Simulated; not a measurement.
Set up this calculation, as the native input.

```
Task                : relaxation of cell and atoms
Functional          : HSE03
Potentials or basis : built-in PAW
Cutoff              : 420 eV (not typed: the program's choice for these potentials)
k mesh              : 4 × 4 × 4
Occupations         : fermi-dirac, width 0.05 eV
Spin                : no spin polarisation
```

The system is LaS.

```
CELL_PARAMETERS angstrom
0.00000 2.92700 2.92700
2.92700 0.00000 2.92700
2.92700 2.92700 0.00000
ATOMIC_POSITIONS crystal
La 0.00000 0.00000 0.00000
S 0.50000 0.50000 0.50000
```

One way to write it, as run:

input.yaml

```yaml
crystal:
  lattice:
    - [0.0, 2.927, 2.927]
    - [2.927, 0.0, 2.927]
    - [2.927, 2.927, 0.0]
  atoms:
    - { symbol: La, position: [0.0, 0.0, 0.0] }
    - { symbol: S, position: [0.5, 0.5, 0.5] }
hamiltonian:
  xc: { exchange: pbe, correlation: pbe, exx: { coeff: 0.25, omega: 0.3 } }
  pseudopotentials: { kind: paw }
kpoints:
  mp_grid: { grid: [4, 4, 4] }
scf:
  occupations: { method: fermi_dirac, width: 0.05 }
output:
  forces: true
  stress: true
  write_density: true
  write_potential: true
  elf: true
  volumetric_format: npy
relax:
  f_tol: 0.01
  max_steps: 40
  cell: { stress_tol: 0.05 }
```

Potentials or basis: built-in PAW.

Command:

```console
$ dft run input.yaml --threads 2 --pin off --max-ram 5632MiB --backend cpu --events-out ev --progress --plain --runs-dir out
```

Results of the run:

- Relaxed volume: 25.19 Å³/atom
- Relaxed cell: a = 4.146 Å, b = 4.146 Å, c = 4.146 Å, α = 60.00°, β = 60.00°, γ = 60.00°
- Space group after relaxing (to 0.05 Å): Fm-3m (No. 225)
- Energy gained by relaxing: 0.1 meV/atom
- Ionic steps: 3
- Pressure after relaxing: 0.0 GPa
- Band gap on the k mesh: none (metal or under the smearing width)

Caveat: the k mesh is coarse (spacing up to 0.46 Å⁻¹), so the values aren't converged, least of all with exact exchange; the magnetic or orbital state may not be the lowest; the plane-wave basis is chosen anew once the cell has moved, so the energies of steps on either side of that aren't comparable; the PAW data sets come from PBE, with cores solved anew for the run's functional, which leaves a small shift of forces and pressure.

Run time: 50 s on 2 threads of Intel(R) Xeon(R) Platinum 8259CL CPU @ 2.50GHz (Skylake/Cascade Lake), with other jobs on the host, peak memory 0.78 GiB.
